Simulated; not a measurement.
# EuAgBi (P6_3/mmc): the equilibrium volume

At what volume is EuAgBi (P6_3/mmc) free of pressure?

Program: an electronic-structure code. Level of theory: DFT r²SCAN, scalar-relativistic, plane waves, PAW. These are calculated values, not measurements.

2 further runs of the same task are left out: 1 that didn't finish, 1 set aside as unsound or not needed. Runs told in other sessions of the task aren't counted.

## Step 1: Starting point

It takes space group P6_3/mmc (No. 194, hexagonal). Conventional cell: a = 4.893 Å, b = 4.893 Å, c = 8.166 Å, α = 90.00°, β = 90.00°, γ = 120.00°. Eu (site symmetry -3m) has 6 Ag at 3.49 Å and 6 Bi at 3.49 Å in its first shell of neighbours. Ag (site symmetry -6m2) has 3 Bi at 2.83 Å and 6 Eu at 3.49 Å in its first shell of neighbours. Around Bi (site symmetry -6m2) lie 3 Ag at 2.83 Å and 6 Eu at 3.49 Å.

Structure file:

```
Eu Ag Bi
1.0
     4.89320    0.00000    0.00000
    -2.44660    4.23764    0.00000
     0.00000    0.00000    8.16604
Eu Ag Bi
2 2 2
Direct
  0.00000 0.00000 0.00000
  0.00000 0.00000 0.50000
  0.33333 0.66667 0.75000
  0.66667 0.33333 0.25000
  0.33333 0.66667 0.25000
  0.66667 0.33333 0.75000
```

Starting moments: Eu 7.00 μB.

## Step 2: At the starting volume (r²SCAN, 6×6×2 mesh)

The input, input.yaml:

```yaml
crystal:
  lattice:
    - [4.89320432, 0.0, 0.0]
    - [-2.44660216, 4.23763925, 0.0]
    - [0.0, 0.0, 8.16603966]
  atoms:
    - { symbol: Eu, position: [0.0, 0.0, 0.0], spin: 7.0 }
    - { symbol: Eu, position: [0.0, 0.0, 0.5], spin: 7.0 }
    - { symbol: Ag, position: [0.3333333333, 0.6666666667, 0.75] }
    - { symbol: Ag, position: [0.6666666667, 0.3333333333, 0.25] }
    - { symbol: Bi, position: [0.3333333333, 0.6666666667, 0.25] }
    - { symbol: Bi, position: [0.6666666667, 0.3333333333, 0.75] }
basis:
  ecutwfc: 500
kpoints:
  mp_grid: { grid: [6, 6, 2] }
hamiltonian:
  xc: r2scan
scf:
  occupations: { method: gaussian, width: 0.1 }
  lower_state_search: "off"
output:
  forces: true
  stress: true
  eigenvalues: true
  populations: true
  hubbard: { sites: [{ species: Eu, l: f }] }
magnetization:
  spin_polarized: true
```

The run is started by

```bash
$ dft run input.yaml --threads 8 --pin off --max-ram 14336MiB --backend cpu --events-out ev --progress --plain --runs-dir out
```

Output:

```text
Warning: RAYON_NUM_THREADS=8 ignored (pool sized by the plan → 8); use --threads N
Eu: projections on atomic orbitals take those of the free atom [Kr 4d10] 4f7 5s2 5p6 5d0 6s2, of charge +0.00 (hamiltonian.pseudopotentials.projection_atoms); the dataset's partial waves leave at most 1.0e-3 of an orbital's norm unspanned inside its sphere
Engine: dft, x86_64-unknown-linux-gnu
Pseudopotentials: kind: paw
Pseudopotential: Eu, paw, valence charge 17, recommended cutoff 500 eV (meta_gga), Eu.paw
Pseudopotential: Ag, paw, valence charge 19, recommended cutoff 500 eV (meta_gga), Ag.paw
Pseudopotential: Bi, paw, valence charge 15, recommended cutoff 500 eV (meta_gga), Bi.paw
Functional definition: r2SCAN
  parameter k0 = 0.174
  parameter k1 = 0.065
  parameter a1 = 4.9479
  exchange = r2scan_x(k0 = k0, k1 = k1, a1 = a1)
  correlation = r2scan_c
Crystal: 6 atoms, lattice volume = 169.328 Å³
Basis set: ecut = 500 eV, 4283 PW (Γ), exchange–correlation on 144×144×240 points (64 copies of the dense FFT grid, shifted against one another)
Bands: 70, of which v1, the nominal top of the filled ones, is band 51 counted from 1 (50 counted from 0)
Symmetry: 24 space group operations
Space group: P63/mmc (ITA 194), of the structure as read, at distance tolerance 5.5e-5 Å
Magnetic group: BNS 194.263 (UNI 1493), of the structure as read, at distance tolerance 5.5e-5 Å
k-points: 14 of 72
Non-local potential: Eu, projectors of the file, l = 0: 3, l = 1: 2, l = 2: 2, l = 3: 3
Non-local potential: Ag, projectors of the file, l = 0: 3, l = 1: 2, l = 2: 2, l = 3: 1
Non-local potential: Bi, projectors of the file, l = 0: 2, l = 1: 2, l = 2: 2, l = 3: 2
PAW form: soft (Blöchl's): semilocal exchange-correlation on the pseudo side does not see the compensation charge
PAW frozen core: Eu, regenerated for the run's functional (the file was generated under x = pbe(κ = 0.804, μ = 0.2195149727645171), c = pbe(β = 0.06672455060314922))
PAW frozen core: Ag, regenerated for the run's functional (the file was generated under x = pbe(κ = 0.804, μ = 0.2195149727645171), c = pbe(β = 0.06672455060314922))
PAW frozen core: Bi, regenerated for the run's functional (the file was generated under x = pbe(κ = 0.804, μ = 0.2195149727645171), c = pbe(β = 0.06672455060314922))
PAW one-centre angular grid: Eu, 2702 points (default); XC on 160 Gauss nodes
PAW one-centre angular grid: Ag, 590 points (default); XC on 160 Gauss nodes
PAW one-centre angular grid: Bi, 590 points (default); XC on 160 Gauss nodes
Initial density: superposition of atomic densities (chi_scale 0.1, normalization cell)
Starting moments: Σ|m| = 14 μB on 2 of 6 sites
Initial wavefunctions: pseudopotential atomic-orbital guess
Functional: x = r2scan, c = r2scan; τ floored in thin density (d = 2e-4 eV/Å³)
SCF iter   1: F=-57587.722474 eV  HF=-57587.483256 eV  |F-HF|=2.39e-1  |Δ(HF+E_count)|=         —  Δρ=2.25e-1 (↑2.25e-1 ↓1.69e-1)  dr2=9.90e0  dr2_τ=6.34e-1  dr2_m=5.95e1  M=14.284 μB ∫|m|=15.036 μB  β_m=1.00  ethr=3.10e-3  ⟨swp⟩=6.2  Hψ=6623  notcnv=0  defer=1
preconditioner: auto → Kerker (q_TF=auto, 2.507 Å⁻¹)  [metal: Δε(μ)=0.019 eV  Ē_g=13.425 eV  σ=0.100 eV  W_gap=0.11  n_scr=36 (ndim 8)  ℏωp=25.8 eV  f_vac=0.000  D(μ)=1.19/eV (n_scr^D=2)]
spin=Collinear: Kerker preconditioning applied to the charge; magnetization (m = ρ↑ − ρ↓) channel mixes plain (no charge-response kernel on spin).
SCF iter   2: F=-57591.985515 eV  HF=-57571.908223 eV  |F-HF|=2.01e1  |Δ(HF+E_count)|=    1.56e1  Δρ=4.67e-2 (↑4.67e-2 ↓2.17e-2)  dr2=2.41e0  dr2_τ=1.23e-1  dr2_m=1.56e0  M=14.056 μB ∫|m|=14.654 μB  β_m=1.00  ethr=3.10e-3  ⟨swp⟩=3.5  Hψ=4960  notcnv=0  defer=177  κ⁻¹=1.0e0(r=1)
preconditioner: auto → Resta (q_TF=auto, 2.507 Å⁻¹)  ε∞=4.4  [insulator: Δε(μ)=0.170 eV  Ē_g=14.066 eV  σ=0.100 eV  W_gap=0.71  n_scr=36 (ndim 8)  ℏωp=25.8 eV  f_vac=0.000  D(μ)=0.58/eV (n_scr^D=2)  ε∞_Penn≈4.4]
spin=Collinear: Resta preconditioning applied to the charge; magnetization (m = ρ↑ − ρ↓) channel mixes plain (no charge-response kernel on spin).
SCF iter   3: F=-57593.093019 eV  HF=-57577.906684 eV  |F-HF|=1.52e1  |Δ(HF+E_count)|=    6.00e0  Δρ=6.82e-3 (↑6.82e-3 ↓5.11e-3)  dr2=2.20e-1  dr2_τ=6.60e-3  dr2_m=8.09e-3  M=14.044 μB ∫|m|=14.457 μB  β_m=1.00  ethr=2.36e-3  ⟨swp⟩=4.1  Hψ=4582  notcnv=0  defer=188  κ⁻¹=9.9e-3(r=2)
SCF iter   4: F=-57593.762248 eV  HF=-57585.547355 eV  |F-HF|=8.21e0  |Δ(HF+E_count)|=    7.64e0  Δρ=5.55e-3 (↑5.55e-3 ↓4.73e-3)  dr2=1.81e-1  dr2_τ=7.36e-3  dr2_m=4.60e-3  M=14.055 μB ∫|m|=14.478 μB  β_m=1.00  ethr=2.16e-4  ⟨swp⟩=2.9  Hψ=3935  notcnv=0  defer=184  κ⁻¹=8.7e-3(r=3)
SCF iter   5: F=-57594.159595 eV  HF=-57590.565219 eV  |F-HF|=3.59e0  |Δ(HF+E_count)|=    5.02e0  Δρ=4.23e-3 (↑3.02e-3 ↓4.23e-3)  dr2=8.87e-2  dr2_τ=5.24e-3  dr2_m=3.31e-3  M=14.053 μB ∫|m|=14.438 μB  β_m=1.00  ethr=1.77e-4  ⟨swp⟩=3.1  Hψ=3858  notcnv=0  defer=200  κ⁻¹=4.5e-4(r=4)
SCF iter   6: F=-57594.118310 eV  HF=-57592.480674 eV  |F-HF|=1.64e0  |Δ(HF+E_count)|=    1.92e0  Δρ=1.44e-2 (↑1.44e-2 ↓1.70e-3)  dr2=2.47e-1  dr2_τ=2.76e-3  dr2_m=9.49e-2  M=13.942 μB ∫|m|=14.283 μB  β_m=0.30  ethr=8.70e-5  ⟨swp⟩=3.7  Hψ=4287  notcnv=0  defer=203  κ⁻¹=2.7e-5(r=5)
SCF iter   7: F=-57594.435872 eV  HF=-57593.340335 eV  |F-HF|=1.10e0  |Δ(HF+E_count)|=   8.60e-1  Δρ=4.76e-3 (↑4.76e-3 ↓1.88e-3)  dr2=1.78e-2  dr2_τ=1.99e-3  dr2_m=1.33e-2  M=14.019 μB ∫|m|=14.362 μB  β_m=1.00  ethr=8.70e-5  ⟨swp⟩=2.7  Hψ=3700  notcnv=0  defer=201  κ⁻¹=1.3e-5(r=6)
SCF iter   8: F=-57594.489987 eV  HF=-57594.041013 eV  |F-HF|=4.49e-1  |Δ(HF+E_count)|=   7.01e-1  Δρ=2.61e-3 (↑2.61e-3 ↓6.41e-4)  dr2=1.07e-2  dr2_τ=9.90e-4  dr2_m=3.27e-3  M=14.020 μB ∫|m|=14.361 μB  β_m=0.30  ethr=1.74e-5  ⟨swp⟩=2.5  Hψ=3423  notcnv=0  defer=202  κ⁻¹=3.9e-6(r=7)
SCF iter   9: F=-57594.515402 eV  HF=-57594.282864 eV  |F-HF|=2.33e-1  |Δ(HF+E_count)|=   2.42e-1  Δρ=1.47e-3 (↑1.47e-3 ↓7.33e-4)  dr2=1.81e-3  dr2_τ=3.08e-4  dr2_m=1.73e-3  M=14.029 μB ∫|m|=14.370 μB  β_m=1.00  ethr=1.04e-5  ⟨swp⟩=2.0  Hψ=3243  notcnv=0  defer=202  κ⁻¹=7.9e-7(r=8)
SCF iter  10: F=-57594.523804 eV  HF=-57594.420583 eV  |F-HF|=1.03e-1  |Δ(HF+E_count)|=   1.38e-1  Δρ=1.38e-3 (↑1.38e-3 ↓2.65e-4)  dr2=3.08e-3  dr2_τ=1.98e-4  dr2_m=8.00e-4  M=14.028 μB ∫|m|=14.367 μB  β_m=0.30  ethr=1.78e-6  ⟨swp⟩=2.6  Hψ=3408  notcnv=0  defer=203  κ⁻¹=2.7e-7(r=8)
SCF iter  11: F=-57594.532470 eV  HF=-57594.475342 eV  |F-HF|=5.71e-2  |Δ(HF+E_count)|=   5.48e-2  Δρ=3.72e-4 (↑3.68e-4 ↓3.72e-4)  dr2=6.10e-5  dr2_τ=8.32e-5  dr2_m=1.96e-4  M=14.036 μB ∫|m|=14.377 μB  β_m=1.00  ethr=1.78e-6  ⟨swp⟩=2.0  Hψ=3085  notcnv=0  defer=203  κ⁻¹=6.7e-7(r=8)
SCF iter  12: F=-57594.534901 eV  HF=-57594.506608 eV  |F-HF|=2.83e-2  |Δ(HF+E_count)|=   3.13e-2  Δρ=2.70e-4 (↑2.25e-4 ↓2.70e-4)  dr2=2.48e-4  dr2_τ=3.45e-5  dr2_m=3.84e-5  M=14.037 μB ∫|m|=14.377 μB  β_m=1.00  ethr=5.98e-8  ⟨swp⟩=3.1  Hψ=4044  notcnv=0  defer=203  κ⁻¹=1.8e-7(r=8)
SCF iter  13: F=-57594.535053 eV  HF=-57594.523292 eV  |F-HF|=1.18e-2  |Δ(HF+E_count)|=   1.67e-2  Δρ=6.83e-4 (↑6.83e-4 ↓2.38e-4)  dr2=1.25e-3  dr2_τ=1.82e-5  dr2_m=1.12e-4  M=14.039 μB ∫|m|=14.379 μB  β_m=1.00  ethr=5.98e-8  ⟨swp⟩=3.0  Hψ=3222  notcnv=0  defer=203  κ⁻¹=8.4e-8(r=8)
SCF iter  14: F=-57594.535578 eV  HF=-57594.531194 eV  |F-HF|=4.38e-3  |Δ(HF+E_count)|=   7.90e-3  Δρ=6.64e-4 (↑6.64e-4 ↓2.09e-4)  dr2=1.12e-3  dr2_τ=1.11e-5  dr2_m=1.13e-4  M=14.039 μB ∫|m|=14.377 μB  β_m=1.00  ethr=5.98e-8  ⟨swp⟩=3.0  Hψ=3134  notcnv=0  defer=203  κ⁻¹=4.0e-7(r=8)
SCF iter  15: F=-57594.536514 eV  HF=-57594.534639 eV  |F-HF|=1.88e-3  |Δ(HF+E_count)|=   3.44e-3  Δρ=3.84e-4 (↑3.84e-4 ↓1.54e-4)  dr2=4.14e-4  dr2_τ=6.17e-6  dr2_m=3.76e-5  M=14.037 μB ∫|m|=14.374 μB  β_m=1.20  ethr=5.98e-8  ⟨swp⟩=2.0  Hψ=2966  notcnv=0  defer=203
Mixer restart at iter 15: flushing history
spin-set hold released at iteration 15 (site moments' squared step at or under half its running peak, from the soft ceiling on): the magnetisation degrees of freedom join the quasi-Newton model from the next iteration; the mixer history was flushed
SCF iter  16: F=-57594.536977 eV  HF=-57594.535431 eV  |F-HF|=1.55e-3  |Δ(HF+E_count)|=   7.93e-4  Δρ=3.78e-4 (↑3.78e-4 ↓2.21e-4)  dr2=3.33e-5  dr2_τ=2.83e-6  dr2_m=1.39e-4  M=14.035 μB ∫|m|=14.370 μB  β_m=1.20  ethr=5.98e-8  ⟨swp⟩=2.0  Hψ=3007  notcnv=0  defer=203  κ⁻¹=1.0e0(r=1)
SCF iter  17: F=-57594.537075 eV  HF=-57594.536402 eV  |F-HF|=6.72e-4  |Δ(HF+E_count)|=   9.71e-4  Δρ=1.00e-4 (↑1.00e-4 ↓5.22e-5)  dr2=3.29e-6  dr2_τ=1.62e-6  dr2_m=8.56e-6  M=14.035 μB ∫|m|=14.371 μB  β_m=1.20  ethr=3.26e-8  ⟨swp⟩=2.0  Hψ=3012  notcnv=0  defer=203  κ⁻¹=2.6e-2(r=2)
SCF iter  18: F=-57594.537108 eV  HF=-57594.536845 eV  |F-HF|=2.63e-4  |Δ(HF+E_count)|=   4.43e-4  Δρ=4.50e-5 (↑4.50e-5 ↓1.63e-5)  dr2=1.10e-6  dr2_τ=2.57e-7  dr2_m=1.23e-6  M=14.035 μB ∫|m|=14.371 μB  β_m=1.20  ethr=3.23e-9  ⟨swp⟩=3.0  Hψ=3130  notcnv=0  defer=203  κ⁻¹=1.6e-3(r=3)
SCF iter  19: F=-57594.537122 eV  HF=-57594.537061 eV  |F-HF|=6.12e-5  |Δ(HF+E_count)|=   2.16e-4  Δρ=3.43e-5 (↑3.43e-5 ↓8.41e-6)  dr2=1.05e-6  dr2_τ=4.79e-8  dr2_m=5.39e-7  M=14.035 μB ∫|m|=14.371 μB  β_m=1.20  ethr=1.08e-9  ⟨swp⟩=3.0  Hψ=3275  notcnv=0  defer=203  κ⁻¹=7.0e-5(r=4)
SCF iter  20: F=-57594.537127 eV  HF=-57594.537126 eV  |F-HF|=1.26e-6  |Δ(HF+E_count)|=   6.43e-5  Δρ=2.44e-5 (↑2.44e-5 ↓3.48e-6)  dr2=8.30e-7  dr2_τ=4.29e-9  dr2_m=2.27e-7  M=14.035 μB ∫|m|=14.371 μB  β_m=1.20  ethr=1.03e-9  ⟨swp⟩=3.0  Hψ=3150  notcnv=0  defer=203  κ⁻¹=1.3e-5(r=5)
SCF iter  21: F=-57594.537127 eV  HF=-57594.537127 eV  |F-HF|=1.14e-7  |Δ(HF+E_count)|=   1.67e-6  Δρ=1.51e-5 (↑1.51e-5 ↓2.55e-6)  dr2=3.62e-7  dr2_τ=1.35e-9  dr2_m=8.30e-8  M=14.035 μB ∫|m|=14.371 μB  β_m=1.20  ethr=8.14e-10  ⟨swp⟩=2.0  Hψ=2366  notcnv=0  defer=203  κ⁻¹=2.4e-6(r=6)
SCF iter  22: F=-57594.537127 eV  HF=-57594.537126 eV  |F-HF|=1.03e-6  |Δ(HF+E_count)|=   1.05e-6  Δρ=1.60e-6 (↑1.02e-6 ↓1.60e-6)  dr2=1.68e-9  dr2_τ=9.08e-10  dr2_m=1.50e-9  M=14.035 μB ∫|m|=14.371 μB  β_m=1.20  ethr=9.80e-11  ⟨swp⟩=12.1  Hψ=10278  notcnv=0  κ⁻¹=2.3e-7(r=7)
SCF iter  23: F=-57594.537127 eV  HF=-57594.537127 eV  |F-HF|=3.58e-7  |Δ(HF+E_count)|=   7.14e-7  Δρ=9.57e-7 (↑3.77e-7 ↓9.57e-7)  dr2=9.19e-10  dr2_τ=3.22e-10  dr2_m=3.19e-10  M=14.035 μB ∫|m|=14.371 μB  β_m=1.20  ethr=1.65e-12  ⟨swp⟩=3.5  Hψ=5224  notcnv=0  κ⁻¹=1.5e-7(r=8)
SCF iter  24: F=-57594.537127 eV  HF=-57594.537127 eV  |F-HF|=3.49e-10  |Δ(HF+E_count)|=   3.82e-7  Δρ=4.41e-7 (↑4.41e-7 ↓1.35e-7)  dr2=4.47e-10  dr2_τ=2.67e-12  dr2_m=6.84e-11  M=14.035 μB ∫|m|=14.371 μB  ethr=1.00e-12  ⟨swp⟩=4.2  Hψ=5698  notcnv=0
SCF 1 converged in 24 iterations: F = -57594.537127 eV  dr2 = 4.47e-10
this state was not tested for a lower state beside it, because the mixer in use, unlike msr1, does not test its closes by its own steps (another_mixer; see scf.mixing.algorithm and scf.lower_state_search)
SCF converged after 24 iterations
Magnetization: 14.0351 μB (58.0175 up, 43.9825 down)
Absolute magnetization: 14.3803 μB (∫|ρ↑−ρ↓|, with the PAW one-centre terms)
Spin contamination: 0.0587 ħ² per cell (⟨S²⟩ above its minimum at these occupations)
Per-site moments (μB) at R_I (Å): [(6.932179353205044, 1.4377807027101306), (6.9321793532050435, 1.4377807027101306), (-0.0003577762686096426, 1.1653507933413167), (-0.0003577762686092889, 1.1653507933413167), (-0.044774114566028894, 1.1653507933413167), (-0.04477411456602863, 1.1653507933413167)]
Free energy (F): -57594.537127 eV
Harris-Foulkes:  -57594.537127 eV  (|F-HF|=3.49e-10)
Internal energy: -57594.532222 eV  (E = F + TS)
E sigma→0 (E₀):  -57594.534674 eV
Entropy (-TS):   -0.004906 eV (-0.818 meV/atom)
Fermi energy:    12.431842 eV
--- Per-component energies (eV) ---
  E_band       = -854.795352
  E_kinetic    = 2362.947645
  E_local      = -12571.866261  (includes V_loc(G=0)·N_el)
  E_nonlocal   = 2234.474004
  E_hartree    = 5109.050111
  E_xc         = -977.494983
  E_vxc        = -1286.567989  (∫ρ·V_xc dr)
  E_paw        = -42044.610818  (= ΣΔE_a)
  E_vpaw       = -1897.989458  (= ΣTr[D̂ρ^β])
  E_aug_tail   = -0.000440  (compensation charges beyond the density's cutoff)
  E_vtau       = 86.107742  (kinetic-family band-sum trace: ∫τ·v_τ [+ j·A + Jᵃ·Aᵃ] dr)
  E_ewald      = -11708.325440
  E_core_change = 1.293960  (= ΣΔE_core)
  E_smearing   = -0.004906  (= −TS)
  E_closure    = 0.000000  (closes the sum)
  Σ components = -57594.537127   (vs F -57594.537127, Δ=0.00e0)
--- Forces (eV/Å), atoms counted from 1 ---
  atom   1  Eu    -0.00000000     0.00000000    -0.00000000
  atom   2  Eu     0.00000000     0.00000000     0.00000000
  atom   3  Ag     0.00000000    -0.00000000     0.00000000
  atom   4  Ag     0.00000000     0.00000000     0.00000000
  atom   5  Bi     0.00000000    -0.00000000     0.00000000
  atom   6  Bi     0.00000000     0.00000000     0.00000000
  max |Σ_I F_I| component: 7.40e-17 eV/Å
--- Stress (GPa, compression-positive) ---
        0.352124       0.000000       0.000000
       -0.000000       0.352124       0.000000
        0.000000       0.000000       0.526353
  P = ⅓ Tr σ = 0.4102 GPa (4.102 kbar)
--- Band table (eV; the first three rows and the last of 28) ---
  k-point 0 ↑: bands = ["-82.6923", "-82.6923", "-45.3329", "-45.3329", "-45.3329", "-45.3329", "-45.2663", "-45.2662", "-30.4462", "-30.4399", "-10.7607", "-10.7607", "-10.7538", "-10.7538", "-10.6723", "-10.6723", "-10.6681", "-10.6681", "-10.6438", "-10.6427", "-8.7929", "-8.6176", "-8.6176", "-8.6132", "-8.5980", "-8.5980", "0.5686", "1.1225", "6.5214", "6.5214", "6.6598", "6.6598", "7.1922", "7.1922", "7.2884", "7.3359", "7.3359", "7.6396", "8.2609", "11.1779", "11.1779", "11.5633", "11.7341", "11.7341", "11.8548", "11.9909", "12.0424", "12.0424", "12.0743", "12.0927", "12.0954", "12.0982", "12.1140", "12.1140", "12.1254", "12.1254", "12.7457", "12.8905", "13.1007", "13.1007", "13.1489", "13.5211", "13.5211", "14.5980", "14.5980", "15.9656", "15.9656", "16.5151", "16.5151", "17.1134"]
  k-point 1 ↑: bands = ["-82.6923", "-82.6923", "-45.3329", "-45.3329", "-45.3329", "-45.3329", "-45.2662", "-45.2662", "-30.4431", "-30.4431", "-10.7575", "-10.7575", "-10.7575", "-10.7575", "-10.6700", "-10.6700", "-10.6700", "-10.6700", "-10.6432", "-10.6432", "-8.7044", "-8.7044", "-8.6078", "-8.6078", "-8.6078", "-8.6078", "0.8343", "0.8343", "6.5906", "6.5906", "6.5906", "6.5906", "7.2608", "7.2608", "7.2608", "7.2608", "7.3102", "7.3102", "9.7209", "9.7209", "11.5205", "11.5205", "11.5205", "11.5205", "12.0073", "12.0073", "12.0734", "12.0734", "12.0734", "12.0734", "12.0940", "12.0940", "12.1217", "12.1217", "12.3219", "12.3219", "12.3219", "12.3219", "12.7575", "12.7575", "14.2440", "14.2440", "14.2440", "14.2440", "15.2286", "15.2286", "16.2863", "16.2863", "16.2863", "16.2863"]
  k-point 2 ↑: bands = ["-82.6923", "-82.6923", "-45.3329", "-45.3329", "-45.3329", "-45.3329", "-45.2663", "-45.2662", "-30.4460", "-30.4397", "-10.7605", "-10.7593", "-10.7570", "-10.7534", "-10.6753", "-10.6738", "-10.6676", "-10.6667", "-10.6421", "-10.6414", "-8.7860", "-8.6329", "-8.6215", "-8.6111", "-8.6069", "-8.5984", "0.7168", "1.1467", "6.5979", "6.6107", "6.6240", "6.7424", "7.1816", "7.1937", "7.2066", "7.3148", "7.3285", "7.6278", "8.7135", "9.9530", "10.3615", "10.9830", "11.3310", "11.4675", "12.0138", "12.0596", "12.0736", "12.0857", "12.0917", "12.1034", "12.1091", "12.1095", "12.1140", "12.1208", "12.1248", "12.1674", "12.3025", "12.4826", "12.6785", "13.3259", "14.0790", "14.3938", "14.7879", "14.8194", "15.2747", "15.8602", "15.9716", "16.0936", "16.2074", "17.2221"]
  k-point 13 ↓: bands = ["-82.6973", "-82.6973", "-45.3384", "-45.3384", "-45.3383", "-45.3383", "-45.2708", "-45.2708", "-26.7288", "-26.7288", "-10.7654", "-10.7654", "-10.7621", "-10.7621", "-10.6814", "-10.6814", "-10.6796", "-10.6796", "-10.6493", "-10.6493", "-6.0198", "-6.0198", "-5.9958", "-5.9958", "-5.9941", "-5.9941", "1.2164", "1.2164", "6.9481", "6.9481", "7.1322", "7.1322", "7.1355", "7.1355", "7.2572", "7.2572", "7.4680", "7.4680", "8.2978", "8.2978", "9.2875", "9.2875", "11.2861", "11.2861", "13.6995", "13.6995", "15.9005", "15.9005", "15.9494", "15.9494", "16.5886", "16.5886", "17.3079", "17.3079", "17.7301", "17.7301", "18.2127", "18.2127", "18.3651", "18.3651", "18.3776", "18.3776", "18.4087", "18.4087", "18.4207", "18.4207", "18.4996", "18.4996", "18.9511", "18.9511"]
--- Löwdin populations: 6 sites ---
  site symbol       q [e]    m [muB]
     0     Eu     16.8838     7.1151
     1     Eu     16.8838     7.1151
     2     Ag     18.4593     0.0037
     3     Ag     18.4593     0.0037
     4     Bi     15.5296    -0.1125
     5     Bi     15.5296    -0.1125
  spilling = 0.002496 (of n_electrons = 102.000000)
--- Occupation matrices: 2 shells (Löwdin-built; ε = 2.00e-2, provisional) ---
  Eu0 f_4F: site group D3d (-3m)
  Eu0 f_4F up     Tr n = 6.9099  λ = 0.960 0.988 0.988 0.989 0.993 0.993 0.997  [y(3x2-y2) 0.64 A2u(1.00) | 6× xz2 0.17 Eu(0.67)]
  Eu0 f_4F dn     Tr n = 0.0194  λ = 0.001 0.002 0.002 0.002 0.004 0.004 0.004  [7× z3 0.14 Eu(0.57)]
  Eu1 f_4F: site group D3d (-3m)
  Eu1 f_4F up     Tr n = 6.9099  λ = 0.960 0.988 0.988 0.989 0.993 0.993 0.997  [y(3x2-y2) 0.64 A2u(1.00) | 6× xz2 0.17 Eu(0.67)]
  Eu1 f_4F dn     Tr n = 0.0194  λ = 0.001 0.002 0.002 0.002 0.004 0.004 0.004  [7× z3 0.14 Eu(0.57)]
  Tr n, λ and their labels are of the run-group-symmetrised matrices; stabiliser: 24 of 48 elements of G0×{1,Θ} (closed), max defect 4.1e-15 at τ = 4.2e-3
```

It took 11 s on 8 threads of AMD EPYC 7B13 (Zen 3), shared host; peak memory 1.5 GiB.

In short: volume 28.221 Å³/atom, pressure 0.41 GPa, no gap, spin moments in the atoms' spheres Eu 6.93 μB.

(Part 1 of 2 ends here.)
